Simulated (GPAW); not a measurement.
# B2Ru (Pmmn) in GPAW: single point with LDA

Aim: the single point of B2Ru with LDA.

Everything below comes from runs of GPAW 26.7.0. Logs are shortened: lines on timing, memory, paths and dates and some standing lists are left out, and cuts for length are marked. The log counts tension as positive stress, the text compression.

### 1 The crystal as given

The structure is orthorhombic, space group Pmmn (No. 59). Conventional cell: a = 2.865 Å, b = 4.645 Å, c = 4.045 Å, α = 90.00°, β = 90.00°, γ = 90.00°. Around Ru (site symmetry mm2) lie 8 B at 2.16 to 2.25 Å. B (site symmetry m) is surrounded by 3 B at 1.77 to 1.90 Å.

### 2 Single point, LDA

Input file run.py:

```python
from ase import Atoms
from ase.dft.bandgap import bandgap
from ase.io import write
from ase.units import GPa
from gpaw import GPAW, PW

atoms = Atoms(['Ru', 'Ru', 'B', 'B', 'B', 'B'],
              cell=[[2.865, 0.0, 0.0],
                    [0.0, 4.645, 0.0],
                    [0.0, 0.0, 4.045]],
              scaled_positions=[[0.5, 0.5, 0.1508],
                                [0.0, 0.0, 0.8492],
                                [0.5, 0.691, 0.639],
                                [0.5, 0.309, 0.639],
                                [0.0, 0.191, 0.361],
                                [0.0, 0.809, 0.361]],
              pbc=True)

calc = GPAW(mode=PW(600),
            xc='LDA',
            kpts={'size': (8, 5, 5), 'gamma': True},
            occupations={'name': 'fermi-dirac', 'width': 0.05},
            nbands=41,
            maxiter=120,
            txt='gpaw.txt')
atoms.calc = calc
energy = atoms.get_potential_energy()
forces = atoms.get_forces()
stress = atoms.get_stress()
calc.write('gs.gpw')
write('result.traj', atoms)
print(f'Energy: {energy:.6f} eV')
print('Forces (eV/A):')
print(forces.round(4))
print('Stress (GPa):', (stress / GPa).round(3))
print('Fermi level:', round(calc.get_fermi_level(), 4), 'eV')
print(f'Gap: {bandgap(calc)[0]:.4f} eV, direct: {bandgap(calc, direct=True)[0]:.4f} eV')
```

Potentials or basis: the program's PAW data sets (release 1.2.1) made for this functional, pw.

Launch:

```
$ OMP_NUM_THREADS=1 python run.py
```

gpaw.txt:

```text
__  _  _
 | _ |_)|_||  |
 |__||  | ||/\| - 26.7.0

Input parameters:
  mode=PW(ecut=600.0),
  kpts=MonkhorstPack(size=(8, 5, 5), gamma=True),
  maxiter=120,
  nbands=41,
  occupations=Occupations(name='fermi-dirac', width=0.05),
  xc=XC(name='LDA')

Diagonalizing LCAO Hamiltonian
Converting LCAO to pw mode
    .------.
   /|      |
  / |      |
 *  |  B   |
 RuB|B     |
 |  .------.
 |B/  Ru  /
 |/      /
 *------*

Atoms  # Å, Bohr magnetons
|   | symbol |        x |        y |        z |    initial magnetic moments |
|---|--------|----------|----------|----------|-----------------------------|
| 0 |     Ru | 1.432500 | 2.322500 | 0.609986 | ( 0.0000,  0.0000,  0.0000) |
| 1 |     Ru | 0.000000 | 0.000000 | 3.435014 | ( 0.0000,  0.0000,  0.0000) |
| 2 |      B | 1.432500 | 3.209695 | 2.584755 | ( 0.0000,  0.0000,  0.0000) |
| 3 |      B | 1.432500 | 1.435305 | 2.584755 | ( 0.0000,  0.0000,  0.0000) |
| 4 |      B | 0.000000 | 0.887195 | 1.460245 | ( 0.0000,  0.0000,  0.0000) |
| 5 |      B | 0.000000 | 3.757805 | 1.460245 | ( 0.0000,  0.0000,  0.0000) |

Unit cell  # Å
| periodic |        x |        y |        z |  lengths |    angles |
|----------|----------|----------|----------|----------|-----------|
|      yes | 2.865000 | 0.000000 | 0.000000 | 2.865000 | 90.000000 |
|      yes | 0.000000 | 4.645000 | 0.000000 | 4.645000 | 90.000000 |
|      yes | 0.000000 | 0.000000 | 4.045000 | 4.045000 | 90.000000 |

Number of symmetries: 4
Symmetry operations  # r_c * U_cc + t_c -> r_c
|   | kind |            matrix            |
|---|------|------------------------------|
| 0 |  E   |  1, 0, 0,  0, 1, 0,  0, 0, 1 |
| 1 |  σ   |  1, 0, 0,  0,-1, 0,  0, 0, 1 |
| 2 |  σ   | -1, 0, 0,  0, 1, 0,  0, 0, 1 |
| 3 |  C2  | -1, 0, 0,  0,-1, 0,  0, 0, 1 |

BZ-sampling:
  Number of BZ points: 200
  Number of IBZ points: 45

  Monkhorst-Pack size: [8, 5, 5]
  Monkhorst-Pack shift: [0.0625, 0.0, 0.0]

K-points  # in reciprocal-cell coordinates
|     |                                coordinates |     weight |
|-----|--------------------------------------------|------------|
|   0 | (  0.00000000,   0.00000000,   0.00000000) | 0.00500000 |
|   1 | (  0.00000000,   0.00000000,   0.20000000) | 0.01000000 |
|   2 | (  0.00000000,   0.00000000,   0.40000000) | 0.01000000 |
|   3 | (  0.00000000,   0.20000000,   0.00000000) | 0.01000000 |
|   4 | (  0.00000000,   0.20000000,   0.20000000) | 0.02000000 |
|   5 | (  0.00000000,   0.20000000,   0.40000000) | 0.02000000 |
|   6 | (  0.00000000,   0.40000000,   0.00000000) | 0.01000000 |
|   7 | (  0.00000000,   0.40000000,   0.20000000) | 0.02000000 |
|   8 | (  0.00000000,   0.40000000,   0.40000000) | 0.02000000 |
|   9 | (  0.12500000,   0.00000000,   0.00000000) | 0.01000000 |
| ... |                                            |            |
|  44 | (  0.50000000,   0.40000000,   0.40000000) | 0.02000000 |

Plane wave coefficients: 1813
Cutoff: 600.0 eV

Spin-components: 1 (collinear spins)
Bands:           41
Projectors:      32
Spin-degeneracy: 2
Datatype:        complex128

Parallelization:
  kpt:    1
  domain: 1
  band:   1

Density:
  Valence electrons: 44.0
  Components: 1
  Grid points: [18 27 24]
  Charge: 0.0  # |e|

Potential:
  Grid points: [18 27 24]

species:
  Ru:
    name:    Ruthenium
    Z:       44.0
    valence: 16
    core:    28
    charge:  0.0  # [|e|]
    compensation charges:
      type: gauss
      rc: 0.39  # [Å]
      lmax: 2
    cutoffs:
      filter: 2.16  # [Å]
      core: 1.30  # [Å]
    projectors
    | kind |    occ | energy [eV] | rcut [Å] |
    |------|--------|-------------|----------|
    |   4s |  2.000 |     -76.385 |    1.281 |
    |   5s |  1.000 |      -4.507 |    1.281 |
    |   4p |  6.000 |     -46.536 |    1.286 |
    |   5p |  0.000 |      -1.033 |    1.286 |
    |   4d |  7.000 |      -5.402 |    1.254 |
    |    d |        |      21.810 |    1.254 |

    Using partial waves for Ru as LCAO basis

  B:
    name:    Boron
    Z:       5.0
    valence: 3
    core:    2
    charge:  0.0  # [|e|]
    compensation charges:
      type: gauss
      rc: 0.20  # [Å]
      lmax: 2
    cutoffs:
      filter: 1.14  # [Å]
      core: 1.42  # [Å]
    projectors
    | kind |    occ | energy [eV] | rcut [Å] |
    |------|--------|-------------|----------|
    |   2s |  2.000 |      -9.383 |    0.635 |
    |   2p |  1.000 |      -3.714 |    0.635 |
    |    s |        |      17.828 |    0.635 |
    |    p |        |      23.498 |    0.635 |
    |    d |        |       0.000 |    0.635 |

    Using partial waves for B as LCAO basis

Reference energy: -248897.287047  # eV

eigensolver:
  PPCG
  Converge bands: occupied
  niter=2

density mixing:
  MSR1-Mixer
  Pratt-step length: 0.05
  Maximum mixing coefficient: 0.75
  Old densities: 10
  SVD Regularization: 0.005
  Good broyden scale: 1.0
  Trust region scale: 1.0
  Backstep threshold: 4.0
  History deletion threshold: 6.0
  Fourier metric: weight=20.0, sigma=0.015

occupation numbers:
  Fermi-Dirac:
    width: 0.0500  # eV

poisson solver:
  ecut: 4800.0  # eV

xc functional:
  name: None

convergence criteria:
- Maximum [total energy] change in last 3 cyles: 0.0005 eV / valence electron
- Maximum integral of absolute [dens]ity change: 0.0001 electrons / valence electron
- Maximum integral of absolute [eigenst]ate change: 4e-08 eV^2 / valence electron
maximum number of iterations: 120

SCF iterations
|iter     | |      energy | eigst |  dens |
|---------|-|-------------|-------|-------|
|iter:   1| |  -60.462057 | +0.29 |       |
|iter:   2| |  -57.748788 | -1.78 | -0.82 |
|iter:   3| |  -53.810496 | -1.09 | -0.91 |
|iter:   4| |  -53.628185 | -2.57 | -1.52 |
|iter:   5| |  -53.579722 | -3.13 | -1.76 |
|iter:   6| |  -53.582107 | -4.04 | -2.50 |
|iter:   7| |  -53.577407c| -4.53 | -2.45 |
|iter:   8| |  -53.577415c| -5.58 | -3.03 |
|iter:   9| |  -53.577421c| -6.32 | -3.52 |
|iter:  10| |  -53.577422c| -7.56c| -4.21c|

Converged in 10 steps
Energy contributions relative to reference atoms: (reference = -248897.287047)

Energy contributions:
  Kinetic:          19.646966
  Coulomb:         -23.413955
  Zero:             -0.434899
  External:          0.000000
  Xc:              -49.371307
  Entropy:          -0.008455
  Spinorbit:         0.000000
  ----------------------------
  Free energy:     -53.581649
  Extrapolated:    -53.577422

dipole moment: (-18.899071, -16.326988, 0.000025)  # |e|*Ang

Fermi level: 11.908
Eigenvalues  # (at kpt = [0.000, 0.000, 0.000])
| band index |      eig [eV] | occ [0-2] |
|------------|---------------|-----------|
|          0 |       -61.447 |     2.000 |
|        ... |               |           |
|         15 |         7.946 |     2.000 |
|         16 |         8.083 |     2.000 |
|         17 |         8.806 |     2.000 |
|         18 |         8.906 |     2.000 |
|         19 |         9.725 |     2.000 |
|         20 |        10.180 |     2.000 |
[... 8 lines left out ...]
|         29 |        19.434 |     0.000 |
|         30 |        19.514 |     0.000 |
|        ... |               |           |
|         40 |        29.682 |     0.000 |

No gap
No difference between direct/indirect transitions

Forces  # eV/Ang
|       x |        y |        z |
|---------|----------|----------|
| 0.00000 |  0.00000 |  0.45089 |  # Ru   0
| 0.00000 |  0.00000 | -0.45044 |  # Ru   1
| 0.00000 |  0.44455 | -0.13268 |  # B    2
| 0.00000 | -0.44455 | -0.13268 |  # B    3
| 0.00000 |  0.44434 |  0.13242 |  # B    4
| 0.00000 | -0.44434 |  0.13242 |  # B    5

Stress tensor  # eV/Ang^3
|        x |        y |        z |
|----------|----------|----------|
| 0.074388 | 0.000000 | 0.000000 |
| 0.000000 | 0.057892 | 0.000000 |
| 0.000000 | 0.000000 | 0.076359 |

# Writing to gs.gpw (mode='')
```

It took 36 s on 1 thread of AMD EPYC 9R45 (Zen 5), shared host; peak memory 0.22 GiB.

What came out:

- Free energy: -53.5816 eV
- Pressure: -11.1 GPa
- Largest force: 0.464 eV/Å
- Band gap on the k mesh: none (metal or under the smearing width)

Forces in eV/Å, atoms in the order of the input:
```
Ru   0.000  0.000  0.451
Ru   0.000  0.000 -0.450
B    0.000  0.445 -0.133
B    0.000 -0.445 -0.133
B    0.000  0.444  0.132
B    0.000 -0.444  0.132
```

Caveat: the cutoff is short for stress and forces, so pressures can be off by a GPa or more.
